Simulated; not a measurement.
Crystal: BP.

```
CELL_PARAMETERS angstrom
3.18832 0.00000 0.00000
-1.59416 2.76116 0.00000
0.00000 0.00000 5.29007
ATOMIC_POSITIONS crystal
P 0.33333 0.66667 0.37459
P 0.66667 0.33333 0.87459
B 0.33333 0.66667 0.00041
B 0.66667 0.33333 0.50041
```

Measurements of this composition are mostly on another form, of space group No. 216.

Program: an electronic-structure code. Alike in all runs: task band structure; potentials or basis all-electron LAPW, scalar-relativistic; no spin polarisation; cell as given; k mesh 10 × 10 × 5; smearing fermi-dirac 0.05 eV; basis error allowed 0.002 eV/atom.

Order these runs on this cell by their pressure, lowest first.
A. level r2SCAN; cutoff (eV) 256
B. level LDA; cutoff (eV) 258
C. level PBEsol; cutoff (eV) 256

B (-4.7 GPa), C (-1.5 GPa), A (0.4 GPa).

Timing: 3 timed runs behind this (inputs of 4 atoms) took 11 to 12 s of wall time each, on 2 threads of Arm Neoverse V1. The hosts were shared, so the times are rough. The program was a development build.
